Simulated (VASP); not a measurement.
Runs of VASP 6.6.1 on Li2Se. Symmetry: Fm-3m, No. 225, cubic system. The conventional cell has a = 6.005 Å, b = 6.005 Å, c = 6.005 Å, α = 90.00°, β = 90.00°, γ = 90.00°. Around Se (site symmetry m-3m) lie 8 Li at 2.60 Å. Li (site symmetry -43m) is surrounded by 4 Se at 2.60 Å. 

| task | level | cell | cutoff (eV) | smearing | gap on the mesh (eV) | pressure (GPa) | relaxed volume (Å³/atom) |
| --- | --- | --- | --- | --- | --- | --- | --- |
| relaxation of cell and atoms | PBEsol+D3 | relaxed | 600 | fermi-dirac 0.05 eV | 2.76 | 0.0 | (c) |
| relaxation of cell and atoms | PBE+TS | relaxed | 600 | fermi-dirac 0.05 eV | 2.81 | 0.0 | 15.38 |
| single point | PBE | as given | 520 | gaussian 0.028 eV | 2.97 | - | - |
| relaxation of cell and atoms | PBE+rVV10 | relaxed | 600 | fermi-dirac 0.05 eV | (a) | 0.0 | 17.77 |
| relaxation of cell and atoms | PBE+D4 | relaxed | 600 | fermi-dirac 0.05 eV | 2.94 | 0.0 | (b) |
| relaxation of cell and atoms | PBE+D3(BJ) | relaxed | 600 | fermi-dirac 0.05 eV | 2.90 | 0.0 | 16.70 |
| relaxation of cell and atoms | PBEsol+D3(BJ) | relaxed | 600 | fermi-dirac 0.05 eV | 2.74 | 0.0 | 16.44 |
| relaxation of cell and atoms | PBE+D3 | relaxed | 600 | fermi-dirac 0.05 eV | 2.92 | -0.1 | (d) |

Alike in all rows: potentials or basis VASP PAW PBE potentials, release 64 (Se, Li_sv); no spin polarisation; k mesh 8 × 8 × 8.

**Question.** Fill in the values left out.

**Answer.** (a) 2.87; (b) 17.40; (c) 16.68; (d) 16.94.

Caveats: the cutoff is under 1.25 times the usual one of these potentials, so pressure, stress and relaxed cells hold a basis-set (Pulay) error; the PAW data sets were made with another functional, which shifts forces and pressure a little (some runs); the volume moved by -15 % from the deposited cell, more than functionals usually miss (some runs).

A k mesh can miss the band edges, and the runs leave out spin-orbit coupling on Se.

Cost: 8 timed runs behind this (inputs of 3 atoms) took 7.5 s to 2.1 min of wall time each (median 29 s), on one MPI rank of Intel Xeon 6975P-C (Granite Rapids). Of these: PBE single point, 7.5 s; PBE+D3 cell relaxation, 19 s; PBE+D3(BJ) cell relaxation, 22 s; PBEsol+D3(BJ) cell relaxation, 22 s; PBE+D4 cell relaxation, 38 s; PBEsol+D3 cell relaxation, 44 s. Launch command: `mpirun -np 1 vasp_std > vasp.out`. This isn't a like-for-like benchmark. The hosts were shared with other jobs, which can slow a run.
